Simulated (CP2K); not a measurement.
Wanted: the native input for a CP2K 2026.2 run.

```
Task                                     : band structure
Functional                               : rev-vdW-DF2
Potentials or basis                      : POTENTIAL_UZH Mg GTH-PBE-q10, O GTH-PBE-q6; TZVP-MOLOPT-PBE-GTH basis
Density cutoff                           : 19048 eV
k mesh                                   : 11 × 11 × 11
Occupations                              : fermi-dirac, width 0.05 eV
Spin                                     : no spin polarisation
SCF solver                               : diagonalisation with k points
Quickstep method                         : GPW
EPS_DEFAULT                              : 1.0E-9
EPS_SCF                                  : 1.0E-6
MAX_SCF                                  : 100
SCF_GUESS                                : ATOMIC
k points reduced by the point group      : yes
Mesh centred on Gamma                    : yes
CHOLESKY                                 : OFF
EPS_EIGVAL                               : 1.0E-7
MIXING METHOD                            : BROYDEN_MIXING
MIXING ALPHA                             : 0.4
NBUFFER                                  : 8
NGRIDS                                   : 4
Basis sets                               : Mg TZVP-MOLOPT-PBE-GTH-q10, O TZVP-MOLOPT-PBE-GTH-q6
Potentials                               : Mg GTH-PBE-q10 of POTENTIAL_UZH, O GTH-PBE-q6 of POTENTIAL_UZH
ADDED_MOS                                : [10]
Points a segment of the path (NPOINTS)   : 6
Bands added on the path                  : 6
REL_CUTOFF (Ry)                          : 60 Ry
MIXING BETA (1/bohr)                     : 1.5 1/bohr
CUTOFF of the grids                      : 1400 Ry
Cutoff of the non-local correlation (Ry) : 300
```

MgO:

```
Mg O
1.0
     2.96561    0.00000    0.00000
     1.48280    2.56829    0.00000
     1.48280    0.85610    2.42141
Mg O
1 1
Cartesian
  0.0000 0.0000 0.0000
  2.9656 1.7122 1.2107
```

The cell is a database's computed one.

One way to write it, as run:

mgo_bands.inp

```
&GLOBAL
  PROJECT mgo_bands
  RUN_TYPE ENERGY_FORCE
  PRINT_LEVEL LOW
&END GLOBAL
&FORCE_EVAL
  METHOD QS
  STRESS_TENSOR ANALYTICAL
  &DFT
    BASIS_SET_FILE_NAME BASIS_MOLOPT_UZH
    POTENTIAL_FILE_NAME POTENTIAL_UZH
    &MGRID
      CUTOFF 1400
      REL_CUTOFF 60
      NGRIDS 4
    &END MGRID
    &QS
      METHOD GPW
      EPS_DEFAULT 1.0E-9
    &END QS
    &KPOINTS
      SCHEME MONKHORST-PACK 11 11 11
      GAMMA_CENTERED T
      SYMMETRY T
      SYMMETRY_BACKEND SPGLIB
    &END KPOINTS
    &SCF
      SCF_GUESS ATOMIC
      EPS_SCF 1.0E-6
      MAX_SCF 100
      ADDED_MOS 10
      CHOLESKY OFF
      EPS_EIGVAL 1.0E-7
      &DIAGONALIZATION ON
        ALGORITHM STANDARD
      &END DIAGONALIZATION
      &MIXING ON
        METHOD BROYDEN_MIXING
        ALPHA 0.4
        BETA 1.5
        NBUFFER 8
      &END MIXING
      &SMEAR ON
        METHOD FERMI_DIRAC
        ELECTRONIC_TEMPERATURE [K] 580.226
      &END SMEAR
    &END SCF
    &XC
      &XC_FUNCTIONAL
        &GGA_X_B86_R
        &END GGA_X_B86_R
        &LDA_C_PW
        &END LDA_C_PW
      &END XC_FUNCTIONAL
      &VDW_POTENTIAL
        POTENTIAL_TYPE NON_LOCAL
        &NON_LOCAL
          TYPE LMKLL
          KERNEL_FILE_NAME vdW_kernel_table.dat
          CUTOFF 300
        &END NON_LOCAL
      &END VDW_POTENTIAL
    &END XC
    &PRINT
      &KPOINTS ON
      &END KPOINTS
      &MULLIKEN ON
      &END MULLIKEN
      &MO ON
        ENERGIES T
        OCCUPATION_NUMBERS T
        &EACH
          QS_SCF 0
        &END EACH
        ADD_LAST NUMERIC
      &END MO
      &BAND_STRUCTURE
        FILE_NAME bands.bs
        ADDED_MOS 6
        &KPOINT_SET
          UNITS B_VECTOR
          NPOINTS 6
          SPECIAL_POINT GAMMA 0.00000000 0.00000000 0.00000000
          SPECIAL_POINT X 0.50000000 0.00000000 0.50000000
          SPECIAL_POINT W 0.50000000 0.25000000 0.75000000
          SPECIAL_POINT K 0.37500000 0.37500000 0.75000000
          SPECIAL_POINT GAMMA 0.00000000 0.00000000 0.00000000
          SPECIAL_POINT L 0.50000000 0.50000000 0.50000000
          SPECIAL_POINT U 0.62500000 0.25000000 0.62500000
          SPECIAL_POINT W 0.50000000 0.25000000 0.75000000
          SPECIAL_POINT L 0.50000000 0.50000000 0.50000000
          SPECIAL_POINT K 0.37500000 0.37500000 0.75000000
        &END KPOINT_SET
        &KPOINT_SET
          UNITS B_VECTOR
          NPOINTS 6
          SPECIAL_POINT U 0.62500000 0.25000000 0.62500000
          SPECIAL_POINT X 0.50000000 0.00000000 0.50000000
        &END KPOINT_SET
      &END BAND_STRUCTURE
    &END PRINT
  &END DFT
  &SUBSYS
    &CELL
      ABC 2.9656078099 2.9656078098 2.9656078098
      ALPHA_BETA_GAMMA 59.9999999996 60.0000000004 60.0000000005
      PERIODIC XYZ
    &END CELL
    &COORD
      SCALED
      Mg  0.0000000000 0.0000000000 0.0000000000
      O   0.5000000000 0.5000000000 0.5000000000
    &END COORD
    &KIND Mg
      BASIS_SET TZVP-MOLOPT-PBE-GTH-q10
      POTENTIAL GTH-PBE-q10
    &END KIND
    &KIND O
      BASIS_SET TZVP-MOLOPT-PBE-GTH-q6
      POTENTIAL GTH-PBE-q6
    &END KIND
    &PRINT
      &ATOMIC_COORDINATES ON
      &END ATOMIC_COORDINATES
      &CELL ON
      &END CELL
      &SYMMETRY ON
      &END SYMMETRY
    &END PRINT
  &END SUBSYS
  &PRINT
    &FORCES ON
    &END FORCES
    &STRESS_TENSOR ON
    &END STRESS_TENSOR
  &END PRINT
&END FORCE_EVAL
```

Potentials or basis: POTENTIAL_UZH Mg GTH-PBE-q10, O GTH-PBE-q6; TZVP-MOLOPT-PBE-GTH basis.

Run with:

```console
$ OMP_NUM_THREADS=1 cp2k.psmp -i mgo_bands.inp -o mgo_bands.out
```

Results of the run:

The pressure is 8.3 GPa, the band gap on the k mesh is 4.84 eV, direct and the band gap along the path is 4.84 eV, direct. The mulliken charges are Mg +2.00; O -2.00 e.

Caveat: Mulliken charges move with the basis; the potentials were made for another functional, which shifts forces and pressure; the basis of atomic orbitals isn't converged, which shifts pressures, moduli and gaps; the run breaks the cell's symmetry a little.

Run time: 45 s on 1 thread of Arm Neoverse V1 (shared host), peak memory 0.44 GiB.
